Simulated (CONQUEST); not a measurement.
GeRh:

```xyz
8
Lattice="3.2500 0.0000 0.0000 0.0000 5.7000 0.0000 0.0000 0.0000 6.4800" Properties=species:S:1:pos:R:3 pbc="T T T"
Rh    2.4375    2.8101    4.5490
Rh    0.8125    2.8899    1.9310
Rh    0.8125    0.0399    1.3090
Rh    2.4375    5.6601    5.1710
Ge    2.4375    1.7613    0.4147
Ge    0.8125    3.9387    6.0653
Ge    0.8125    1.0887    3.6547
Ge    2.4375    4.6113    2.8253
```

```yaml
Program: CONQUEST 1.3
Task: single point
Functional: PBEsol
Potentials_or_basis: PseudoDojo NC PBEsol, DZP, grid cutoff 120 Ha
k_mesh: 8 × 5 × 4
Occupations: fermi-dirac, width 0.05 eV
Spin: no spin polarisation
```

On this cell: pressure 2.0 GPa; largest force 0.227 eV/Å; band gap on the k mesh none (metal or under the smearing width).

The same run follows on a disturbed copy (atoms moved at random, drawn with an rms of 0.05 Å):

```xyz
8
Lattice="3.2500 0.0000 0.0000 0.0000 5.7000 0.0000 0.0000 0.0000 6.4800" Properties=species:S:1:pos:R:3 pbc="T T T"
Rh    2.3544    2.8012    4.5441
Rh    0.8159    2.8266    1.9016
Rh    0.8238    0.0498    1.3196
Rh    2.4847    5.6499    5.1760
Ge    2.4623    1.7784    0.3559
Ge    0.8354    3.8821    6.1231
Ge    0.8133    1.1212    3.5942
Ge    2.4299    4.6219    2.8473
```

**Question.** What does the disturbed cell give?

**Answer.** The energy (extrapolated to zero smearing) moves by +21.0 meV/atom; pressure 2.4 GPa; largest force 1.118 eV/Å; band gap on the k mesh none (metal or under the smearing width).

Forces on the atoms (eV/Å):
```
Rh   0.777  0.261 -0.436
Rh  -0.016  1.047  0.391
Rh  -0.004 -0.675 -0.430
Rh  -0.289 -0.045  0.042
Ge  -0.127 -0.631  0.227
Ge  -0.326  0.926 -0.426
Ge  -0.101 -0.521  0.739
Ge   0.091 -0.356 -0.102
```

Stress tensor (GPa, compression positive):
```
 1.47  0.04 -0.18
 0.04  2.20 -0.44
-0.18 -0.44  3.63
```

Caveats: the basis of atomic orbitals isn't converged, which shifts pressures, moduli and gaps.

Run times: of two timed runs behind this (PBEsol single point), the shorter needed 3.5 min of wall time and the longer 7.6 min, on one thread of AMD EPYC 7R43 (Zen 3). Launch command: `OMP_NUM_THREADS=1 Conquest`. The hosts were shared with other jobs, which can slow a run.
